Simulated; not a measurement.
# Au: the change of pressure with volume scale

Results calculated with an electronic-structure code, not measured. Periodic Kohn-Sham DFT of a crystal at fixed atoms, scaled to volume_scale times the given cell; pressure positive in compression, energy less spherical unpolarised free atoms, largest_vzz the field gradient of largest size among the nuclei.

The cell before it is scaled or strained (space group P6_3/mmc, No. 194):
```
CELL_PARAMETERS angstrom
2.90000 0.00000 0.00000
-1.45000 2.51150 0.00000
0.00000 0.00000 4.88000
ATOMIC_POSITIONS crystal
Au 0.33333 0.66667 0.75000
Au 0.66667 0.33333 0.25000
```

Settings of every row: method all-electron PAW; functional PBE; relativity scalar; k mesh 14x14x8; filling fermi-dirac; smearing width 0.03 eV; nucleus gaussian.

Atom start moment: 0 on all atoms.

Limits: field gradient without spin-orbit coupling on heavy atoms; no gap: field gradients move with the k mesh; no spin-orbit coupling on heavy atoms.

```csv
row,volume scale,V (Å³/atom),pressure (GPa),largest V_zz (1e21 V/m^2)
1,0.94,16.705,12.8,1.775
2,0.9405,16.714,12.69,1.77
3,0.96,17.061,8.663,1.59
4,0.98,17.416,5.078,1.367
5,0.99,17.594,3.48,1.235
6,1,17.771,1.98,1.114
7,1.01,17.949,?,?
8,1.02,18.127,-0.779,0.933
9,1.04,18.482,-3.205,0.795
10,1.06,18.838,-5.309,0.761
```

Question: what pressure should row 7 give?

Worked fit of pressure. Take u = (V_r/V)^(2/3) − 1 with V_r = 17.594 Å³ an atom, which is twice the finite (Eulerian) strain; such expansions in the strain, on which the Birch-Murnaghan equation of state is built, carry the rest volume and the bulk modulus. The shown rows have u = 0.03517, 0.0348, 0.02072, 0.0068, 0, -0.00665, -0.0197, -0.03229, -0.04452. Least squares give pressure = 3.4706 + 232.159 × u + 869.69 × u² + 1995 × u³ GPa; a parabola predicts inner rows, each left out in turn, worse (root mean square 0.036 against 0.018 GPa). The rows lie off it by 0.002, 0.003, -0.009, -0.012, 0.009, 0.015, 0.002, -0.019, 0.008 (root mean square 0.01 GPa). The pressure vanishes at u = -0.0159, or V = 18.02 Å³ an atom, and there the bulk modulus at fixed shape and fractions is B = −V dP/dV = (2/3)(1 + u) dP/du = 135 GPa. Letting shape and atoms relax would as a rule lower it, by much in layered, chain or molecular crystals. The withheld row has u = -0.01323, so the fit gives 3.4706 + 232.159 × (-0.01323) + 869.69 × (-0.01323)² + 1995 × (-0.01323)³ = 0.547 GPa.

The calculation gave 0.56 GPa. The fit lies 0.013 GPa (2.3 % of the value, 0.072 % of the column's range) below it; its largest miss of a shown row is 0.019 GPa.

The other values of row 7: largest V_zz 1.016 1e21 V/m^2.

Timing: 10 timed runs behind this (inputs of 2 atoms) needed 8.7 to 16 s of wall time each (median 10 s), on one thread of Arm Neoverse V2. Launch command: `dft run input.yaml --threads 1 --pin off --max-ram 3072MiB --backend cpu --events-out ev --progress --plain --runs-dir out`. The hosts were shared, and the program was a development build.
